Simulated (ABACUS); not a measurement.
The system is ZrN.

```
Zr N
1.0
     0.00000    2.30000    2.30000
     2.30000    0.00000    2.30000
     2.30000    2.30000    0.00000
Zr N
1 1
Direct
  0.50000 0.50000 0.50000
  0.00000 0.00000 0.00000
```

```yaml
Program: ABACUS 3.10.1
Task: single point
Functional: PBE
Potentials_or_basis: PseudoDojo NC SR 0.4.1 PBE standard
Cutoff: 1143 eV
Density_cutoff: 4572 eV
Basis: plane waves
k_mesh: 10 × 10 × 10
Occupations: fermi-dirac, width 0.05 eV
Spin: no spin polarisation
```

On this cell: pressure -0.6 GPa; largest force zero by symmetry; band gap on the k mesh none (metal or under the smearing width).

The same run follows on a disturbed copy (atoms moved at random, drawn with an rms of 0.05 Å):

```
CELL_PARAMETERS angstrom
0.00000 2.30000 2.30000
2.30000 0.00000 2.30000
2.30000 2.30000 0.00000
ATOMIC_POSITIONS crystal
Zr 0.49908 0.50418 0.49783
N 0.00043 0.99544 0.00642
```

**Question.** What does the disturbed cell give?

**Answer.** The energy (extrapolated to zero smearing) moves by -0.8 meV/atom; pressure -0.5 GPa; largest force 0.277 eV/Å; band gap on the k mesh none (metal or under the smearing width).

Forces in eV/Å, atoms in the order of the input:
```
Zr  -0.004  0.222 -0.166
N    0.004 -0.222  0.166
```

Stress tensor (GPa, compression positive):
```
-0.60  0.00  0.00
 0.00 -0.48  0.04
 0.00  0.04 -0.53
```

Cost: of two timed runs behind this (PBE single point; inputs of 2 atoms), the shorter took 6.5 s of wall time and the longer 48 s, on 4 MPI ranks of Intel Xeon 6975P-C (Granite Rapids). Launch command: `OMP_NUM_THREADS=1 mpirun -np 4 abacus > log`. The hosts were shared, so the times are rough.
